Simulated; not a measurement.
Wanted: the native input for a run.

```
Task                : single point
Functional          : PBE
Potentials or basis : built-in PAW
Cutoff              : 420 eV (not typed: the program's choice for these potentials)
k mesh              : 6 × 6 × 5
Occupations         : gaussian, width 0.013 eV
Spin                : no spin polarisation
```

SiO2:

```xyz
9
Lattice="4.9166 0.0000 0.0000 -2.4583 4.2579 0.0000 0.0000 0.0000 5.4316" Properties=species:S:1:pos:R:3 pbc="T T T"
Si    2.3049    0.0000    3.6211
Si    1.3058    2.2618    0.0000
Si   -1.1524    1.9961    1.8105
O     3.2409    0.6154    2.4561
O     2.7632    2.4989    0.6455
O     1.3708    1.1435    4.2666
O     0.3049    1.7589    1.1650
O     0.7826    3.6424    4.7861
O    -1.0875    3.1144    2.9756
```

The cell comes from a database or a generator and needn't be the stable form of this composition.

These files were run (other wordings do the same):

input.yaml

```yaml
crystal:
  lattice:
    - [4.9165578074, 0.0, 0.0]
    - [-2.4582789037, 4.2578639604, 0.0]
    - [0.0, 0.0, 5.4316252501]
  atoms:
    - { symbol: Si, position: [0.46879823, 0.0, 0.6666666667] }
    - { symbol: Si, position: [0.53120177, 0.53120177, 0.0] }
    - { symbol: Si, position: [0.0, 0.46879823, 0.3333333333] }
    - { symbol: O, position: [0.73143979, 0.14453836, 0.4521804] }
    - { symbol: O, position: [0.85546164, 0.58690143, 0.1188470667] }
    - { symbol: O, position: [0.41309857, 0.26856021, 0.7855137333] }
    - { symbol: O, position: [0.26856021, 0.41309857, 0.2144862667] }
    - { symbol: O, position: [0.58690143, 0.85546164, 0.8811529333] }
    - { symbol: O, position: [0.14453836, 0.73143979, 0.5478196] }
hamiltonian:
  xc: pbe
  pseudopotentials: { kind: paw }
kpoints:
  mp_grid: { grid: [6, 6, 5] }
scf:
  occupations: { method: gaussian, width: 0.013 }
output:
  forces: true
  stress: true
  eigenvalues: true
```

Potentials or basis: built-in PAW.

Launch:

```console
$ dft run input.yaml --threads 4 --pin off --max-ram 11264MiB --backend cpu --events-out ev --progress --plain --runs-dir out
```

It gave:

| Quantity | Value |
| --- | --- |
| Pressure | 5.6 GPa |
| Largest force | 0.284 eV/Å |
| Band gap on the k mesh | 5.95 eV, indirect (least direct gap 6.25 eV) |

Caveat: odd divisions of the mesh miss points on the zone boundary, where band edges often lie, so the gap on the mesh can be too wide; the pressure holds a Pulay correction of +0.6 GPa for the finite cutoff.

Wall time 4.9 s on 4 threads of Arm Neoverse N1, on a shared host, peak memory 0.38 GiB.
